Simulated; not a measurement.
Runs of the program on CuO (Tenorite). It takes space group C2/c (No. 15, monoclinic). Conventional cell: a = 4.684 Å, b = 3.423 Å, c = 5.129 Å, α = 90.00°, β = 99.54°, γ = 90.00°. Cu (site symmetry -1) is surrounded by 4 O at 1.95 to 1.96 Å. O (site symmetry 2) is surrounded by 4 Cu at 1.95 to 1.96 Å.

```csv
task,level,cell,k mesh,smearing,gap on the mesh (eV),pressure (GPa),largest force (eV/Å)
single point,RPBE+D3(BJ),as given,10 × 10 × 5,gaussian 0.05 eV,none,-11.9,(b)
relaxation of cell and atoms,LDA,relaxed,10 × 10 × 5,gaussian 0.1 eV,-,0.0,-
phonons,PBEsol,as given,7 × 7 × 4,fermi-dirac 0.05 eV,none,-,-
single point,RPBE,as given,10 × 10 × 5,gaussian 0.1 eV,none,(a),0.19
single point,PBE,as given,10 × 10 × 5,gaussian 0.1 eV,none,5.7,0.26
```

Alike in all rows: potentials or basis built-in PAW; no spin polarisation; cutoff (eV) 420.

**Question.** Fill in the values left out.

**Answer.** (a) 11.3; (b) 0.14.

Caveats: the run has no spin polarisation; semilocal functionals often make such compounds metallic where correlation or magnetic order opens a gap, which also shifts bond lengths (some runs); the PAW data sets come from PBE, with cores solved anew for the run's functional, which leaves a small shift of forces and pressure (some runs); pairwise dispersion overbinds metals, which lowers pressure and volume (some runs); the plane-wave basis is chosen anew once the cell has moved, so the energies of steps on either side of that aren't comparable (some runs).

A gap of «none» marks a metal or a gap under the smearing width.

Wall-clock times: PBE single point (4 atoms), 7.9 s; RPBE single point (4 atoms), 8.8 s; RPBE+D3(BJ) single point (4 atoms), 10 s; PBEsol phonon run, 70 s; LDA cell relaxation (4 atoms), 2.1 min. They ran on 2 threads of Intel Xeon at 2.5 GHz (Skylake/Cascade Lake). The times give a sense of scale, and aren't a controlled comparison. The hosts were shared, and the program was a development build.
